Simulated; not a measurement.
**Au: the effect of functional**

Au:

```
Au
1.0
     1.41131   -2.55593    0.00000
     1.41131    2.55593    0.00000
     0.00000    0.00000    4.89317
Au
2
Direct
  0.33467 0.66533 0.25000
  0.66533 0.33467 0.75000
```

This isn't the form of Au at room conditions, which is fcc.

Alike in all runs:

| Quantity | Value |
| --- | --- |
| Program | unnamed code |
| Task | band structure |
| Potentials or basis | all-electron LAPW, scalar-relativistic |
| Cutoff | 261 eV (chosen from the basis error) |
| Basis error allowed | 0.001 eV/atom |
| k mesh | 11 × 11 × 6 |
| Occupations | fermi-dirac, width 0.05 eV |
| Spin | no spin polarisation |

| functional | pressure (GPa) | largest force (eV/Å) |
| --- | --- | --- |
| PBEsol | ? | ? |
| LDA | -9.6 | 0.01 |
| r2SCAN | -0.4 | 0.01 |

Task: What does the run with functional PBEsol give?

Result: Pressure -5.3 GPa; largest force 0.02 eV/Å.

Wall-clock times with 2 atoms in the input: LDA band structure, 77 s; PBEsol band structure, 78 s; r2SCAN band structure, 1.7 min. They ran on one thread of Arm Neoverse V1. Each time covers all that its run computed. The hosts were shared, so the times are rough. The program was a development build.
